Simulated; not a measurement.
# AlRh: bands on a fine mesh, and optics

Aim: levels on a fine mesh, and what follows from them: optical spectra of independent particles, band edges or the Fermi surface. Runs: cell and atoms relaxed (PAW); reference run (PAW and LAPW).

Method: DFT PBEsol, frozen-core PAW and all-electron LAPW, scalar-relativistic unless said.

**1. The starting structure**

It takes space group Pm-3m (No. 221, cubic). The conventional cell has a = 2.977 Å, b = 2.977 Å, c = 2.977 Å, α = 90.00°, β = 90.00°, γ = 90.00°. Al (site symmetry m-3m) has 8 Rh at 2.58 Å as nearest neighbours. Rh (site symmetry m-3m) has 8 Al at 2.58 Å as nearest neighbours.

Structure file:

```xyz
2
Lattice="2.9773 0.0000 0.0000 0.0000 2.9773 0.0000 0.0000 0.0000 2.9773" Properties=species:S:1:pos:R:3 pbc="T T T"
Al    0.0000    0.0000    0.0000
Rh    1.4887    1.4887    1.4887
```

Cartesian axes are those of the input's lattice vectors. The structure goes back to a database entry.

**2. Cell and atoms relaxed, PAW**

Input file input.yaml:

```yaml
crystal:
  lattice:
    - [2.97732247, 0.0, 0.0]
    - [0.0, 2.97732247, 0.0]
    - [0.0, 0.0, 2.97732247]
  atoms:
    - { symbol: Al, position: [0.0, 0.0, 0.0] }
    - { symbol: Rh, position: [0.5, 0.5, 0.5] }
kpoints:
  mp_grid: { grid: [12, 12, 12] }
scf:
  occupations: { method: fermi_dirac, width: 0.08 }
hamiltonian:
  xc: pbesol
  pseudopotentials: { kind: paw }
relax:
  f_tol: 0.002
  max_steps: 80
  cell: {}
output:
  forces: true
  stress: true
  write_density: true
  write_potential: true
  elf: true
  volumetric_format: npy
```

Command:

```console
$ dft run input.yaml --threads 1 --pin off --max-ram 3072MiB --backend cpu --events-out ev --progress --plain --runs-dir out
```

The log of the run (excerpt; [...] marks lines left out):

```text
[...]
Pseudopotentials: kind: paw
Pseudopotential: Al, paw, valence charge 3, recommended cutoff 420 eV (normal), Al.paw
Pseudopotential: Rh, paw, valence charge 17, recommended cutoff 420 eV (normal), Rh.paw
Functional definition: PBEsol
[...]
Crystal: 2 atoms, lattice volume = 26.392 Å³
Basis set: ecut = 420 eV, 485 PW (Γ), exchange–correlation on 40×40×40 points (8 copies of the dense FFT grid, shifted against one another)
Bands: 14, of which v1, the nominal top of the filled ones, is band 10 counted from 1 (9 counted from 0)
Symmetry: 48 space group operations
Space group: Pm-3m (ITA 221), of the structure as read, at distance tolerance 3.0e-5 Å
k-points: 84 of 1728
[...]
SCF iter   1: F=—  HF=-6865.478848 eV  |F-HF|=—  |Δ(HF+E_count)|=         —  Δρ=8.09e-3  dr2=1.79e-2  ethr=1.77e-3  ⟨swp⟩=4.9  Hψ=5819  notcnv=0
[...]
relax step   1: F+E_penalty+E_count = -6865.47549009 eV  Δ(F+E_penalty+E_count) = +0.000e0 eV  max|allowed force component| = 1.839e-29 eV/Å  Δτ_max = 0.0000 Å  P = -1.047 GPa  Ω = 26.392 Å³  (6 SCF iters, accepted)
[...]
relax step   3: F+E_penalty+E_count = -6865.47598318 eV  Δ(F+E_penalty+E_count) = -1.694e-6 eV  max|allowed force component| = 8.809e-30 eV/Å  Δτ_max = 0.0000 Å  P = -0.002 GPa  Ω = 26.261 Å³  energy of the carried Pulay correction = +6.137e-5 eV  (6 SCF iters, accepted)
[...]
relax step   4: F+E_penalty+E_count = -6865.47591722 eV  Δ(F+E_penalty+E_count) = +6.595e-5 eV  max|allowed force component| = 2.498e-29 eV/Å  Δτ_max = 0.0000 Å  P = -0.002 GPa  Ω = 26.261 Å³  stress off target by 2.46e-3 GPa  SCF on the basis re-selected at this cell (its energy is not [...]
SCF converged after 8 iterations
Free energy (F): -6865.475917 eV
[...]
E sigma→0 (E₀):  -6865.469793 eV
Entropy (-TS):   -0.012249 eV (-6.125 meV/atom)
Fermi energy:    17.108916 eV
[...]
--- Forces (eV/Å), atoms counted from 1 ---
  atom   1  Al     0.00000000     0.00000000    -0.00000000
  atom   2  Rh     0.00000000     0.00000000     0.00000000
[...]
--- Stress (GPa, compression-positive) ---
       -0.002464       0.000000       0.000000
        0.000000      -0.002464      -0.000000
        0.000000      -0.000000      -0.002464
  P = ⅓ Tr σ = -0.0025 GPa (-0.025 kbar)
--- Band table (eV; the first three rows and the last of 84) ---
  k-point 0: bands = ["-61.6900", "-29.5823", "-29.5823", "-29.5823", "6.1965", "12.0670", "12.0670", "15.3807", "15.3807", "15.3807", "22.1449", "22.1449", "22.1449", "26.6609"]
[...]
--- Relaxed structure (3 steps of the walk, 3 accepted, 1 SCFs on fresh bases) ---
  F+E_penalty+E_count = -6865.47591722 eV   max|allowed force component| = 2.498e-29 eV/Å   (the final SCF, on the basis selected at the relaxed cell)
  cell:  # Å, volume = 26.2610 Å³
    - [2.972375412010354, 6.419766481290786e-35, -8.82717891177483e-35]
    - [6.419766481290786e-35, 2.972375412010354, 0.0]
    - [-8.82717891177483e-35, 0.0, 2.972375412010354]
  atoms:
    - { symbol: Al, position: [-5.3905535476737044e-36, 2.5268219754712558e-37, -1.0107287901888088e-36] }
    - { symbol: Rh, position: [0.49999999999999994, 0.49999999999999994, 0.49999999999999994] }
```

Run time: 8.3 s. Hardware: 1 thread of Arm Neoverse V1, shared host; peak memory 0.31 GiB.

The steps of the relaxation:

| step | energy from step 1 (eV/cell) | largest force component (eV/Å) | pressure (GPa) | volume (Å³) |
| --- | --- | --- | --- | --- |
| 1 | 0.0000 | 0.0000 | -1.05 | 26.39 |
| 2 | -0.0005 | 0.0000 | 0.18 | 26.24 |
| 3 | -0.0005 | 0.0000 | 0.00 | 26.26 |
| 4 | -0.0004 | 0.0000 | 0.00 | 26.26 |

Step 1 is the start. Step 4 repeats the geometry before on a plane-wave basis chosen anew for that cell, so the energy can jump there without any move; the table keeps such jumps.

| input's cell | before | after | change |
| --- | --- | --- | --- |
| a (Å) | 2.977 | 2.972 | -0.2 % |
| b (Å) | 2.977 | 2.972 | -0.2 % |
| c (Å) | 2.977 | 2.972 | -0.2 % |
| volume (Å³/atom) | 13.20 | 13.13 | -0.5 % |

**3. Reference run, fine mesh, PAW**

Input file input.yaml:

```yaml
crystal:
  lattice:
    - [2.97237541201, 0.0, 0.0]
    - [0.0, 2.97237541201, 0.0]
    - [0.0, 0.0, 2.97237541201]
  atoms:
    - { symbol: Al, position: [0.0, 0.0, 0.0] }
    - { symbol: Rh, position: [0.5, 0.5, 0.5] }
kpoints:
  mp_grid: { grid: [12, 12, 12] }
scf:
  occupations: { method: fermi_dirac, width: 0.08 }
hamiltonian:
  xc: pbesol
  pseudopotentials: { kind: paw }
output:
  forces: true
  stress: true
  eigenvalues: true
  eigenstates:
    nscf_kmesh: { grid: [20, 20, 20] }
    de_dk: true
    e_range: [-14, 14]
  optics:
    e_range: [0, 30]
    de: 0.2
    sigma: 0.15
    bands: { spectra_wanted_up_to: 30 }
    nscf_kmesh: { grid: [20, 20, 20] }
    drude_damping: 0.2
checkpoint:
  write: ck
  write_wavefunctions: false
```

Command:

```console
$ dft run input.yaml --threads 1 --pin off --max-ram 3072MiB --backend cpu --events-out ev --progress --plain --runs-dir out
```

The log of the run:

```text
Engine: dft
[... 4 set-up lines as earlier in the session ...]
  exchange = pbesol_x
  correlation = pbesol_c
Crystal: 2 atoms, lattice volume = 26.261 Å³
Basis set: ecut = 420 eV, 485 PW (Γ), exchange–correlation on 40×40×40 points (8 copies of the dense FFT grid, shifted against one another)
Bands: 14, of which v1, the nominal top of the filled ones, is band 10 counted from 1 (9 counted from 0)
[... 2 set-up lines as earlier in the session ...]
k-points: 84 of 1728
Non-local potential: Al, projectors of the file, l = 0: 2, l = 1: 2, l = 2: 1
Non-local potential: Rh, projectors of the file, l = 0: 3, l = 1: 2, l = 2: 2, l = 3: 1
PAW form: soft (Blöchl's): semilocal exchange-correlation on the pseudo side does not see the compensation charge
PAW frozen core: Al, regenerated for the run's functional, and the local potential with it (the file was generated under x = pbe(κ = 0.804, μ = 0.2195149727645171), c = pbe(β = 0.06672455060314922))
PAW frozen core: Rh, regenerated for the run's functional, and the local potential with it (the file was generated under x = pbe(κ = 0.804, μ = 0.2195149727645171), c = pbe(β = 0.06672455060314922))
PAW one-centre angular grid: Al, 110 points (default); XC on 64 Gauss nodes
PAW one-centre angular grid: Rh, 590 points (default); XC on 64 Gauss nodes
Initial density: superposition of atomic densities (neutral atoms: chi_scale 0, normalization atom), corrected by the library's trained network
Initial wavefunctions: pseudopotential atomic-orbital guess
Functional: x = pbesol(κ = 0.804, μ = 0.12345679012345678), c = pbesol(β = 0.046)
SCF iter   1: F=—  HF=-6865.479304 eV  |F-HF|=—  |Δ(HF+E_count)|=         —  Δρ=8.13e-3  dr2=1.79e-2  ethr=1.77e-3  ⟨swp⟩=4.9  Hψ=5839  notcnv=0
preconditioner: auto → none  [metal: Δε(μ)=0.034 eV  Ē_g=9.345 eV  σ=0.080 eV  W_gap=0.11  n_scr=6 (ndim 8)  ℏωp=25.1 eV  f_vac=0.000  D(μ)=0.55/eV (n_scr^D=0)  sad-step TF]
SCF iter   2: F=—  HF=-6865.477079 eV  |F-HF|=—  |Δ(HF+E_count)|=   2.22e-3  Δρ=4.23e-3  dr2=5.27e-3  ethr=8.96e-5  ⟨swp⟩=1.0  Hψ=1848  notcnv=0
SCF iter   3: F=—  HF=-6865.476028 eV  |F-HF|=—  |Δ(HF+E_count)|=   1.05e-3  Δρ=3.11e-4  dr2=1.54e-5  ethr=2.64e-5  ⟨swp⟩=2.3  Hψ=1523  notcnv=0
SCF iter   4: F=—  HF=-6865.475917 eV  |F-HF|=—  |Δ(HF+E_count)|=   1.11e-4  Δρ=4.71e-5  dr2=3.13e-7  ethr=7.68e-8  ⟨swp⟩=2.5  Hψ=1925  notcnv=0
SCF iter   5: F=—  HF=-6865.475917 eV  |F-HF|=—  |Δ(HF+E_count)|=   5.92e-7  Δρ=4.36e-6  dr2=1.15e-9  ethr=1.57e-9  ⟨swp⟩=2.8  Hψ=2031  notcnv=0
SCF iter   6: F=-6865.475917 eV  HF=-6865.475917 eV  |F-HF|=3.64e-12  |Δ(HF+E_count)|=  2.18e-10  Δρ=2.27e-7  dr2=5.19e-12  ethr=1.00e-12  ⟨swp⟩=4.1  Hψ=5796  notcnv=0
SCF 1 converged in 6 iterations: F = -6865.475917 eV  dr2 = 5.19e-12
NSCF: frozen V_eff on 286 k-points
Optics k sum: 0 of 286 k-points
[...]
NSCF: frozen V_eff on 286 k-points
output.optics: what the bands over the 37 summed would add to eps1, eps2 and the energy-loss function is held between a lower and an upper bound (5 Lanczos steps). eps1, eps2 and their loss function (loss_summed_bands) are given on every row as the summed bands alone make them. Along an axis, on a row where the two bounds hold the loss function to about 1 % of the greater of itself and 0.5 % of |1/eps|, its cell (loss_completed) is given, with the completed eps1 and eps2 that it is formed of (a cell that is left empty reads nan in the table and null in the record). The two bounds hold it so along every axis on all 150 rows up to 30.000 eV. The run works to bound the rows up to 30.000 eV and no higher ones: a peak of the loss function over that energy may be left empty with no warning. To have the run work for it, set output.optics.bands.spectra_wanted_up_to to a higher energy. perfect_screening_sum, loss_f_sum_n_eff and, beside carriers, perfect_screening_limit are those of loss_summed_bands: over the bounded function the two sums would run over rows that are not all bounded, and lack what the bands left out lay past the top of the energy grid. Bounded is said of the bands left out alone, which are those that the basis at basis.ecutwfc holds: it says nothing of that cutoff, of the k-point mesh, of what the sum inside its cells errs by (eps2_relative_error), of the factors of all_electron_strengths, nor of how far the SCF is converged. The bands left out are taken at the k-points, and what their mean over the points' cells stands off that by is in neither bound: the run's estimate of it, which the test of a row counts in, is 0.02 % of |eps| at the most among the values given; where the mean stood off by over 0.5 % the points' spread read 0.1 to 3 times that
SCF converged after 6 iterations
Free energy (F): -6865.475917 eV
Harris-Foulkes:  -6865.475917 eV  (|F-HF|=3.64e-12)
Internal energy: -6865.463668 eV  (E = F + TS)
E sigma→0 (E₀):  -6865.469793 eV
Entropy (-TS):   -0.012249 eV (-6.125 meV/atom)
Fermi energy:    17.108917 eV
--- Per-component energies (eV) ---
  E_band       = -145.150666
  E_kinetic    = 603.256516
  E_local      = -2167.191382  (includes V_loc(G=0)·N_el)
  E_nonlocal   = 366.954309
  E_hartree    = 819.713972
  E_xc         = -262.655995
  E_vxc        = -310.602625  (∫ρ·V_xc dr)
  E_paw        = -3979.659740  (= ΣΔE_a)
  E_vpaw       = -276.996373  (= ΣTr[D̂ρ^β])
  E_aug_tail   = 0.000846  (compensation charges beyond the density's cutoff)
  E_ewald      = -2246.177534
  E_core_change = 0.295339  (= ΣΔE_core)
  E_smearing   = -0.012249  (= −TS)
  E_closure    = -0.000000  (closes the sum)
  Σ components = -6865.475917   (vs F -6865.475917, Δ=0.00e0)
--- Forces (eV/Å), atoms counted from 1 ---
  atom   1  Al    -0.00000000    -0.00000000    -0.00000000
  atom   2  Rh     0.00000000    -0.00000000     0.00000000
  max |Σ_I F_I| component: 6.31e-29 eV/Å
--- Stress (GPa, compression-positive) ---
       -0.002460      -0.000000       0.000000
        0.000000      -0.002460       0.000000
        0.000000       0.000000      -0.002460
  P = ⅓ Tr σ = -0.0025 GPa (-0.025 kbar)
--- Band table (eV; the first three rows and the last of 84) ---
  k-point 0: bands = ["-61.6900", "-29.5823", "-29.5823", "-29.5823", "6.1965", "12.0670", "12.0670", "15.3807", "15.3807", "15.3807", "22.1449", "22.1449", "22.1449", "26.6609"]
  k-point 1: bands = ["-61.6893", "-29.5926", "-29.5814", "-29.5814", "6.3289", "12.1088", "12.1131", "15.2476", "15.2476", "15.3946", "21.4162", "22.3849", "22.3849", "26.4302"]
  k-point 2: bands = ["-61.6874", "-29.6207", "-29.5791", "-29.5791", "6.7184", "12.2076", "12.2262", "14.9159", "14.9159", "15.4327", "20.0207", "23.0376", "23.0376", "25.8337"]
  k-point 83: bands = ["-61.6586", "-29.7010", "-29.7010", "-29.7010", "11.1551", "11.1551", "11.1551", "16.6337", "16.6337", "18.8994", "19.9117", "19.9117", "19.9117", "23.8698"]
--- Fermi surface from the table of eigenstates, both spin states counted (twice the sheets' area in a run without spin) ---
  How far the three rows differ hints at the mesh's error and does not bound it.
  reading                E - E_F (eV)   area (Å⁻²)  resistivity times mean free path along x, y, z (Ω·m²), under one mean free path over the surface
  by tetrahedra                0.0357       17.909  1.7071e-15  1.7071e-15  1.7071e-15
  by the states' slopes        0.0196       17.424  1.7545e-15  1.7545e-15  1.7545e-15
  on every second point        0.0634       16.433  1.8603e-15  1.8603e-15  1.8603e-15
```

Run time: 1.8 min. Hardware: 1 thread of Arm Neoverse V1, shared host; peak memory 1.1 GiB.

Dielectric function (mesh 20×20×20, lines of 0.15 eV; smoothed further over energy, so single values depart from the program's file; independent particles, no excitons); n, R and the loss function are for light polarised along x:

| E (eV) | Re εxx | Im εxx | n | R | loss |
| --- | --- | --- | --- | --- | --- |
| 1.0 | -4.80 | 26.36 | 3.32 | 0.615 | 0.037 |
| 2.2 | 2.15 | 13.88 | 2.85 | 0.451 | 0.070 |
| 3.4 | 1.42 | 10.03 | 2.40 | 0.397 | 0.098 |
| 4.6 | 0.66 | 5.68 | 1.79 | 0.306 | 0.174 |
| 5.8 | 6.17 | 4.49 | 2.63 | 0.243 | 0.077 |
| 7.0 | 3.37 | 7.34 | 2.39 | 0.310 | 0.112 |
| 8.2 | 2.21 | 8.50 | 2.35 | 0.352 | 0.110 |
| 9.4 | -0.84 | 7.59 | 1.84 | 0.402 | 0.130 |
| 10.6 | -2.48 | 5.03 | 1.25 | 0.451 | 0.160 |
| 11.8 | -2.53 | 3.10 | 0.86 | 0.489 | 0.194 |
| 13.0 | -2.17 | 2.22 | 0.68 | 0.501 | 0.230 |
| 14.2 | -1.11 | 1.73 | 0.69 | 0.380 | 0.410 |
| 15.4 | -1.01 | 1.36 | 0.59 | 0.393 | 0.474 |
| 16.6 | -0.57 | 1.15 | 0.60 | 0.313 | 0.699 |
| 17.8 | -0.38 | 0.83 | 0.52 | 0.299 | 0.990 |
| 19.0 | 0.00 | 0.83 | 0.64 | 0.174 | 1.208 |
| 20.2 | 0.00 | 0.85 | 0.65 | 0.174 | 1.178 |
| 21.4 | -0.20 | 0.87 | 0.59 | 0.233 | 1.097 |
| 22.6 | 0.10 | 0.53 | 0.57 | 0.152 | 1.806 |
| 23.8 | 0.31 | 0.64 | 0.71 | 0.090 | 1.265 |
| 25.0 | 0.30 | 0.50 | 0.66 | 0.089 | 1.476 |
| 26.2 | 0.37 | 0.57 | 0.72 | 0.074 | 1.240 |
| 27.4 | 0.46 | 0.45 | 0.74 | 0.051 | 1.091 |
| 28.6 | 0.51 | 0.49 | 0.78 | 0.045 | 0.984 |
| 29.8 | 0.52 | 0.46 | 0.78 | 0.042 | 0.948 |

Sheets of the Fermi surface:

| spin | band | filled share of the zone | states (1/eV/cell) | mean speed (10⁶ m/s) | area (1/Å²) |
| --- | --- | --- | --- | --- | --- |
| both | 10 | 0.943 | 0.104 | 1.16 | 3.75 |
| both | 11 | 0.057 | 0.360 | 0.45 | 5.03 |

(Continued in part 2 of 2.)
